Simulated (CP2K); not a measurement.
# CuO (Cccm) in CP2K: a series of runs

One crystal, CuO, is run at these levels: PBEsol, LDA; tasks: band structure.

Everything below comes from runs of CP2K 2026.2. Logs are shortened: lines on timing, memory, paths and dates and some standing lists are left out, and cuts for length are marked.

### 1 The crystal as given

The structure is orthorhombic, space group Cccm (No. 66). The conventional cell has a = 3.982 Å, b = 4.307 Å, c = 5.156 Å, α = 90.00°, β = 90.00°, γ = 90.00°. Around Cu (site symmetry 2/m) lie 4 O at 1.95 Å. O (site symmetry 222) is surrounded by 4 Cu at 1.95 Å.

Measurements of this composition are mostly on another form, of space group No. 15.

### 2 Band structure, PBEsol

The input, cuo_bands.inp:

```
&GLOBAL
  PROJECT cuo_bands
  RUN_TYPE ENERGY_FORCE
  PRINT_LEVEL LOW
&END GLOBAL
&FORCE_EVAL
  METHOD QS
  STRESS_TENSOR ANALYTICAL
  &DFT
    BASIS_SET_FILE_NAME BASIS_MOLOPT_UZH
    POTENTIAL_FILE_NAME POTENTIAL_UZH
    &MGRID
      CUTOFF 600
      REL_CUTOFF 60
      NGRIDS 5
    &END MGRID
    &QS
      METHOD GPW
      EPS_DEFAULT 1.0E-10
    &END QS
    &KPOINTS
      SCHEME MONKHORST-PACK 9 9 5
      GAMMA_CENTERED T
      SYMMETRY T
      SYMMETRY_BACKEND SPGLIB
    &END KPOINTS
    &SCF
      SCF_GUESS ATOMIC
      EPS_SCF 1.0E-6
      MAX_SCF 100
      ADDED_MOS 20
      CHOLESKY OFF
      EPS_EIGVAL 1.0E-7
      &DIAGONALIZATION ON
        ALGORITHM STANDARD
      &END DIAGONALIZATION
      &MIXING ON
        METHOD BROYDEN_MIXING
        ALPHA 0.4
        BETA 1.5
        NBUFFER 8
      &END MIXING
      &SMEAR ON
        METHOD FERMI_DIRAC
        ELECTRONIC_TEMPERATURE 580.23
      &END SMEAR
    &END SCF
    &XC
      &XC_FUNCTIONAL
        &GGA_X_PBE_SOL
        &END GGA_X_PBE_SOL
        &GGA_C_PBE_SOL
        &END GGA_C_PBE_SOL
      &END XC_FUNCTIONAL
    &END XC
    &PRINT
      &KPOINTS ON
      &END KPOINTS
      &MULLIKEN ON
      &END MULLIKEN
      &MO ON
        ENERGIES T
        OCCUPATION_NUMBERS T
        &EACH
          QS_SCF 0
        &END EACH
        ADD_LAST NUMERIC
      &END MO
      &BAND_STRUCTURE
        FILE_NAME bands.bs
        ADDED_MOS 4
        &KPOINT_SET
          UNITS B_VECTOR
          NPOINTS 10
          SPECIAL_POINT GAMMA 0.00000000 0.00000000 0.00000000
          SPECIAL_POINT X 0.46367743 0.46367743 0.00000000
          SPECIAL_POINT S 0.00000000 0.50000000 0.00000000
          SPECIAL_POINT R 0.00000000 0.50000000 0.50000000
          SPECIAL_POINT A 0.46367743 0.46367743 0.50000000
          SPECIAL_POINT Z 0.00000000 0.00000000 0.50000000
          SPECIAL_POINT GAMMA 0.00000000 0.00000000 0.00000000
          SPECIAL_POINT Y -0.50000000 0.50000000 0.00000000
          SPECIAL_POINT X1 -0.46367743 0.53632257 0.00000000
          SPECIAL_POINT A1 -0.46367743 0.53632257 0.50000000
          SPECIAL_POINT T -0.50000000 0.50000000 0.50000000
          SPECIAL_POINT Y -0.50000000 0.50000000 0.00000000
        &END KPOINT_SET
        &KPOINT_SET
          UNITS B_VECTOR
          NPOINTS 10
          SPECIAL_POINT Z 0.00000000 0.00000000 0.50000000
          SPECIAL_POINT T -0.50000000 0.50000000 0.50000000
        &END KPOINT_SET
      &END BAND_STRUCTURE
    &END PRINT
  &END DFT
  &SUBSYS
    &CELL
      A 2.9328708085 0.0000000000 0.0000000000
      B -0.2297489625 2.9238581692 0.0000000000
      C 0.0000000000 0.0000000000 5.1559280000
      PERIODIC XYZ
    &END CELL
    &COORD
      SCALED
      Cu  0.5000000000 0.0000000000 0.0000000000
      Cu  0.0000000000 0.5000000000 0.5000000000
      O   0.5000000000 0.5000000000 0.2500000000
      O   0.5000000000 0.5000000000 0.7500000000
    &END COORD
    &KIND Cu
      BASIS_SET TZVP-MOLOPT-PBE-GTH-q11
      POTENTIAL GTH-PBE-q11
    &END KIND
    &KIND O
      BASIS_SET TZVP-MOLOPT-PBE-GTH-q6
      POTENTIAL GTH-PBE-q6
    &END KIND
    &PRINT
      &ATOMIC_COORDINATES ON
      &END ATOMIC_COORDINATES
      &CELL ON
      &END CELL
      &SYMMETRY ON
      &END SYMMETRY
    &END PRINT
  &END SUBSYS
  &PRINT
    &FORCES ON
    &END FORCES
    &STRESS_TENSOR ON
    &END STRESS_TENSOR
  &END PRINT
&END FORCE_EVAL
```

Potentials or basis: POTENTIAL_UZH Cu GTH-PBE-q11, O GTH-PBE-q6; TZVP-MOLOPT-PBE-GTH basis.

The run is started by

```
> OMP_NUM_THREADS=1 mpirun -n 3 cp2k.psmp -i cuo_bands.inp -o cuo_bands.out
```

cuo_bands.out:

```text

 CP2K| version string:                                       CP2K version 2026.2
 CP2K| Input file name                                             cuo_bands.inp

 GLOBAL| Force Environment number                                              1
 GLOBAL| Basis set file name                                    BASIS_MOLOPT_UZH
 GLOBAL| Potential file name                                       POTENTIAL_UZH
 GLOBAL| MM Potential file name                                     MM_POTENTIAL
 GLOBAL| Coordinate file name                                      __STD_INPUT__
 GLOBAL| Method name                                                        CP2K
 GLOBAL| Project name                                                  cuo_bands
 GLOBAL| Run type                                                   ENERGY_FORCE
 GLOBAL| FFT library                                                       FFTW3
 GLOBAL| Diagonalization library                                       ScaLAPACK
 GLOBAL| Cholesky decomposition library                                ScaLAPACK
 GLOBAL| DGEMM library                                                      BLAS
 GLOBAL| Direct generalized diagonalization requested                          F
 GLOBAL| Matrix multiplication library                                 ScaLAPACK
 GLOBAL| Global print level                                                  LOW
 GLOBAL| Total number of message passing processes                             3
 GLOBAL| Number of threads for this process                                    1
 GLOBAL| CPU model name                                                  UNKNOWN

 CELL| Volume [angstrom^3]:                                            44.213620
 CELL| Vector a [angstrom]:       2.933     0.000     0.000   |a| =     2.932871
 CELL| Vector b [angstrom]:      -0.230     2.924     0.000   |b| =     2.932871
 CELL| Vector c [angstrom]:       0.000     0.000     5.156   |c| =     5.155928
 CELL| Angle (b,c), alpha [degree]:                                    90.000000
 CELL| Angle (a,c), beta  [degree]:                                    90.000000
 CELL| Angle (a,b), gamma [degree]:                                    94.492917
 CELL| Numerically orthorhombic:                                              NO
 CELL| Periodicity                                                           XYZ

 CELL_REF| Volume [angstrom^3]:                                        44.213620
 CELL_REF| Vector a [angstrom     2.933     0.000     0.000   |a| =     2.932871
 CELL_REF| Vector b [angstrom    -0.230     2.924     0.000   |b| =     2.932871
 CELL_REF| Vector c [angstrom     0.000     0.000     5.156   |c| =     5.155928
 CELL_REF| Angle (b,c), alpha [degree]:                                90.000000
 CELL_REF| Angle (a,c), beta  [degree]:                                90.000000
 CELL_REF| Angle (a,b), gamma [degree]:                                94.492917
 CELL_REF| Numerically orthorhombic:                                          NO
 CELL_REF| Periodicity                                                       XYZ
[... 9 lines left out ...]
 TOTAL NUMBERS AND MAXIMUM NUMBERS

  Total number of            - Atomic kinds:                                   2
                             - Atoms:                                          4
                             - Shell sets:                                     4
                             - Shells:                                        34
                             - Primitive Cartesian functions:                 22
                             - Cartesian basis functions:                    116
                             - Spherical basis functions:                    102

  Maximum angular momentum of- Orbital basis functions:                        3
                             - Local part of the GTH pseudopotential:          2
                             - Non-local part of the GTH pseudopotential:      4

 MODULE QUICKSTEP: ATOMIC COORDINATES IN ANGSTROM

   Atom Kind Element         X             Y             Z       Z(eff)     Mass
      1    1 Cu   29      1.466435      0.000000      0.000000  11.0000  63.5460
      2    1 Cu   29     -0.114874      1.461929      2.577964  11.0000  63.5460
      3    2 O     8      1.351561      1.461929      1.288982   6.0000  15.9994
      4    2 O     8      1.351561      1.461929      3.866946   6.0000  15.9994

 Crystal Symmetry Information
       International Symbol:                                                Cccm
       Point Group Symbol:                                                   mmm
       Schoenflies Symbol:                                                D2h^20
       Number of Symmetry Operations:                                          8

 SCF PARAMETERS         Density guess:                                    ATOMIC
                        --------------------------------------------------------
[... 82 lines left out ...]
 Number of molecular orbitals:                                                37

 Number of orbital functions:                                                102
 Number of independent orbital functions:                                    102

 SCF WAVEFUNCTION OPTIMIZATION

  Step     Update method      Time    Convergence         Total energy    Change
  ------------------------------------------------------------------------------
     1 NoMix/Diag. 0.40E+00    6.1     1.51252480      -127.2950552994 -1.27E+02
     2 Broy./Diag. 0.40E+00    5.1     0.09290147      -124.6722344326  2.62E+00
     3 Broy./Diag. 0.40E+00    5.1     0.04356339      -126.4776423997 -1.81E+00
     4 Broy./Diag. 0.40E+00    5.1     0.00527808      -127.2981904291 -8.21E-01
     5 Broy./Diag. 0.40E+00    5.2     0.00659077      -127.2584951801  3.97E-02
     6 Broy./Diag. 0.40E+00    5.2     0.00297787      -127.2274028587  3.11E-02
     7 Broy./Diag. 0.40E+00    5.2     0.00113419      -127.2554923178 -2.81E-02
     8 Broy./Diag. 0.40E+00    5.2     0.00056927      -127.2627600050 -7.27E-03
     9 Broy./Diag. 0.40E+00    5.2     0.00007064      -127.2635156596 -7.56E-04
    10 Broy./Diag. 0.40E+00    5.2     0.00009453      -127.2635108993  4.76E-06
    11 Broy./Diag. 0.40E+00    5.1     0.00001740      -127.2635522860 -4.14E-05
    12 Broy./Diag. 0.40E+00    5.2     0.00002293      -127.2635000566  5.22E-05
    13 Broy./Diag. 0.40E+00    5.3     0.00000222      -127.2634941023  5.95E-06
    14 Broy./Diag. 0.40E+00    5.1     0.00000141      -127.2634961255 -2.02E-06
    15 Broy./Diag. 0.40E+00    6.4     0.00000035      -127.2634925386  3.59E-06

  *** SCF run converged in    15 steps ***

  Electronic density on regular grids:        -33.9999999680        0.0000000320
  Core density on regular grids:               33.9999999972       -0.0000000028
  Total charge density on r-space grids:        0.0000000292
  Total charge density g-space grids:           0.0000000292

  Overlap energy of the core charge distribution:               0.00000003230165
  Self energy of the core charge distribution:               -212.41984136823689
  Core Hamiltonian energy:                                     67.59742510582740
  Hartree energy:                                              39.52122705821455
  Exchange-correlation energy:                                -21.96161877104131
  Electronic entropic energy:                                  -0.00068459571379
  Fermi energy:                                                 0.18119314569665

  Total energy:                                              -127.26349253859703
  Total energy (extrapolated to T->0):                       -127.26315024074015

 MO| EIGENVALUES AND OCCUPATION NUMBERS FOR K POINT 1
 MO|
 MO|  Index      Eigenvalue [a.u.]        Eigenvalue [eV]             Occupation
 MO|      1              -0.504256             -13.721497               2.000000
 MO|      2              -0.498163             -13.555718               2.000000
 MO|      3              -0.052687              -1.433687               2.000000
 MO|      4              -0.043280              -1.177698               2.000000
 MO|      5              -0.033148              -0.902012               2.000000
 MO|      6              -0.032111              -0.873772               2.000000
[... 588 lines left out ...]
 MO|     36               1.232932              33.549786               0.000000
 MO|     37               1.276987              34.748592               0.000000
 MO| Sum:                                                              32.697763
 MO| E(Fermi):            0.181193 a.u.          4.930516 eV

 [... the levels of further k-points ...]

 !-----------------------------------------------------------------------------!
                     Mulliken Population Analysis

 #  Atom  Element  Kind  Atomic population                           Net charge
       1     Cu       1         10.240183                              0.759817
       2     Cu       1         10.240144                              0.759856
       3     O        2          6.759839                             -0.759839
       4     O        2          6.759834                             -0.759834
 # Total charge                             34.000000                  0.000000

 !-----------------------------------------------------------------------------!

 KPOINTS| Band Structure Calculation
 KPOINTS| Number of k-point sets                                               2
 KPOINTS| Number of added MOs/bands                                            4
 KPOINTS| Number of k-points in set    1                                     111
 KPOINTS| In units of b-vector [2pi/Bohr]
 KPOINTS| Special point     1       GAMMA     0.000000     0.000000     0.000000
 KPOINTS| Special point     2           X     0.463677     0.463677     0.000000
 KPOINTS| Special point     3           S     0.000000     0.500000     0.000000
 KPOINTS| Special point     4           R     0.000000     0.500000     0.500000
 KPOINTS| Special point     5           A     0.463677     0.463677     0.500000
 KPOINTS| Special point     6           Z     0.000000     0.000000     0.500000
 KPOINTS| Special point     7       GAMMA     0.000000     0.000000     0.000000
 KPOINTS| Special point     8           Y    -0.500000     0.500000     0.000000
 KPOINTS| Special point     9          X1    -0.463677     0.536323     0.000000
 KPOINTS| Special point    10          A1    -0.463677     0.536323     0.500000
 KPOINTS| Special point    11           T    -0.500000     0.500000     0.500000
 KPOINTS| Special point    12           Y    -0.500000     0.500000     0.000000
 KPOINTS| Number of k-points in set    2                                      11
 KPOINTS| In units of b-vector [2pi/Bohr]
 KPOINTS| Special point     1           Z     0.000000     0.000000     0.500000
 KPOINTS| Special point     2           T    -0.500000     0.500000     0.500000

 ENERGY| Total FORCE_EVAL ( QS ) energy [hartree]           -127.263491718956260

 FORCES| Atomic forces [hartree/bohr]
 FORCES|   Atom     x               y               z               |f|
 FORCES|      1 -2.60004529E-14  2.84059056E-15  2.24915741E-10   2.24915742E-10
 FORCES|      2 -2.63309759E-15 -5.51381812E-18  1.97131582E-09   1.97131582E-09
 FORCES|      3 -1.72346793E-15 -6.78812367E-15  9.46881934E-04   9.46881934E-04
 FORCES|      4 -2.18526020E-15 -6.18550788E-15 -9.46884121E-04   9.46884121E-04
 FORCES| Sum    -3.25422786E-14 -1.01385548E-14  9.45581601E-12
 FORCES| Total atomic force                                       9.45587745E-12

 STRESS| Analytical stress tensor [bar]
 STRESS|                        x                   y                   z
 STRESS|      x       -2.51143411107E+04   7.20808010131E+03  -4.98772239129E-09
 STRESS|      y        7.20808010131E+03  -2.39733602726E+04   1.94161294113E-09
 STRESS|      z       -4.98772239129E-09   1.94161294113E-09  -3.40882776714E+04
 STRESS| 1/3 Trace                                            -2.77253263516E+04
 STRESS| Determinant                                          -1.87525999765E+13

 STRESS| Eigenvectors and eigenvalues of the analytical stress tensor [bar]
 STRESS|                        1                   2                   3
 STRESS| Eigenvalues  -3.40882776714E+04  -3.17744715547E+04  -1.73132298286E+04
 STRESS|      x           0.000000000002      0.734472337828      0.678638626196
 STRESS|      y          -0.000000000001     -0.678638626196      0.734472337828
 STRESS|      z           1.000000000000     -0.000000000002     -0.000000000000
```

It took 96 s on 3 MPI ranks of Arm Neoverse V1, shared host.

Results:

* Free energy: -3463.0157 eV
* Pressure: -2.8 GPa
* Largest force: 0.049 eV/Å
* Band gap on the k mesh: none (metal or under the smearing width)
* Mulliken charges: Cu +0.76; O -0.76 e

Forces on the atoms (eV/Å):
```
Cu   0.000  0.000  0.000
Cu   0.000  0.000  0.000
O    0.000  0.000  0.049
O    0.000  0.000 -0.049
```

Stress tensor (GPa, compression positive):
```
-2.51  0.72  0.00
 0.72 -2.40  0.00
 0.00  0.00 -3.41
```

Levels at the corners of the path, in eV from the Fermi level:
```csv
point,band 15,band 16,band 17,band 18,band 19,band 20
Γ,-2.30,-2.05,0.63,0.82,1.23,5.83
X,-1.55,-1.12,-1.10,1.16,2.11,6.80
S,-1.53,-1.43,0.24,0.49,3.43,5.80
R,-2.01,-1.67,-0.13,0.72,4.12,5.77
A,-1.28,-1.28,-0.47,-0.47,3.91,3.91
Z,-1.54,-1.54,0.14,0.14,3.33,3.33
Γ,-2.30,-2.05,0.63,0.82,1.23,5.83
Y,-1.58,-1.08,-1.03,1.18,1.94,7.01
X1,-1.55,-1.12,-1.10,1.16,2.11,6.80
A1,-1.28,-1.28,-0.47,-0.47,3.91,3.91
T,-1.25,-1.25,-0.49,-0.49,3.86,3.86
Y,-1.58,-1.08,-1.03,1.18,1.94,7.01
Z,-1.54,-1.54,0.14,0.14,3.33,3.33
T,-1.25,-1.25,-0.49,-0.49,3.86,3.86
```

Caveat: Mulliken charges move with the basis; the potentials were made for another functional, which shifts forces and pressure; the basis of atomic orbitals isn't converged, which shifts pressures, moduli and gaps; the run has no spin polarisation; semilocal functionals often make such compounds metallic where correlation or magnetic order opens a gap, which also shifts bond lengths. With open d or f shells a metallic result of PBEsol can be an artefact of self-interaction; +U or a hybrid may open a gap.

### 3 Band structure, LDA

Changes to cuo_bands.inp since step 2:

```diff
@@ -10,3 +10,3 @@
     BASIS_SET_FILE_NAME BASIS_MOLOPT_UZH
-    POTENTIAL_FILE_NAME POTENTIAL_UZH
+    POTENTIAL_FILE_NAME GTH_POTENTIALS
     &MGRID
@@ -44,3 +44,3 @@
         METHOD FERMI_DIRAC
-        ELECTRONIC_TEMPERATURE 580.23
+        ELECTRONIC_TEMPERATURE [K] 580.226
       &END SMEAR
@@ -49,6 +49,6 @@
       &XC_FUNCTIONAL
-        &GGA_X_PBE_SOL
-        &END GGA_X_PBE_SOL
-        &GGA_C_PBE_SOL
-        &END GGA_C_PBE_SOL
+        &LDA_X
+        &END LDA_X
+        &LDA_C_PW
+        &END LDA_C_PW
       &END XC_FUNCTIONAL
@@ -73,3 +73,3 @@
           UNITS B_VECTOR
-          NPOINTS 10
+          NPOINTS 6
           SPECIAL_POINT GAMMA 0.00000000 0.00000000 0.00000000
@@ -89,3 +89,3 @@
           UNITS B_VECTOR
-          NPOINTS 10
+          NPOINTS 6
           SPECIAL_POINT Z 0.00000000 0.00000000 0.50000000
@@ -112,3 +112,3 @@
       BASIS_SET TZVP-MOLOPT-PBE-GTH-q11
-      POTENTIAL GTH-PBE-q11
+      POTENTIAL GTH-PADE-q11
     &END KIND
@@ -116,3 +116,3 @@
       BASIS_SET TZVP-MOLOPT-PBE-GTH-q6
-      POTENTIAL GTH-PBE-q6
+      POTENTIAL GTH-PADE-q6
     &END KIND
```

Potentials or basis: GTH_POTENTIALS Cu GTH-PADE-q11, O GTH-PADE-q6; TZVP-MOLOPT-PBE-GTH basis.

The run is started by

```
> OMP_NUM_THREADS=1 mpirun -n 3 cp2k.psmp -i cuo_bands.inp -o cuo_bands.out
```

Wall time 93 s (3 MPI ranks of Arm Neoverse V1, shared host).

Results (log left out):

| Item | Value |
| --- | --- |
| Free energy | -3487.7392 eV |
| Pressure | -9.1 GPa |
| Largest force | 0.009 eV/Å |
| Band gap on the k mesh | none (metal or under the smearing width) |
| Mulliken charges | Cu +0.80; O -0.80 e |

Forces on the atoms (eV/Å):
```
Cu   0.000  0.000  0.000
Cu   0.000  0.000  0.000
O    0.000  0.000  0.009
O    0.000  0.000 -0.009
```

Stress tensor (GPa, compression positive):
```
 -8.33   0.95   0.00
  0.95  -8.18   0.00
  0.00   0.00 -10.86
```

Levels at the corners of the path, in eV from the Fermi level:
| point | band 15 | band 16 | band 17 | band 18 | band 19 | band 20 |
| --- | --- | --- | --- | --- | --- | --- |
| Γ | -2.33 | -2.03 | 0.63 | 0.82 | 1.43 | 6.12 |
| X | -1.63 | -1.13 | -1.12 | 1.16 | 2.35 | 7.03 |
| S | -1.49 | -1.47 | 0.25 | 0.50 | 3.65 | 5.94 |
| R | -2.00 | -1.73 | -0.13 | 0.72 | 4.33 | 5.91 |
| A | -1.31 | -1.31 | -0.49 | -0.49 | 4.14 | 4.14 |
| Z | -1.52 | -1.52 | 0.13 | 0.13 | 3.52 | 3.52 |
| Γ | -2.33 | -2.03 | 0.63 | 0.82 | 1.43 | 6.12 |
| Y | -1.66 | -1.11 | -1.04 | 1.18 | 2.19 | 7.25 |
| X1 | -1.63 | -1.13 | -1.12 | 1.16 | 2.35 | 7.03 |
| A1 | -1.31 | -1.31 | -0.49 | -0.49 | 4.14 | 4.14 |
| T | -1.29 | -1.29 | -0.51 | -0.51 | 4.09 | 4.09 |
| Y | -1.66 | -1.11 | -1.04 | 1.18 | 2.19 | 7.25 |
| Z | -1.52 | -1.52 | 0.13 | 0.13 | 3.52 | 3.52 |
| T | -1.29 | -1.29 | -0.51 | -0.51 | 4.09 | 4.09 |

Caveat: Mulliken charges move with the basis; the basis of atomic orbitals isn't converged, which shifts pressures, moduli and gaps; the run has no spin polarisation; semilocal functionals often make such compounds metallic where correlation or magnetic order opens a gap, which also shifts bond lengths. With open d or f shells a metallic result of LDA can be an artefact of self-interaction; +U or a hybrid may open a gap.
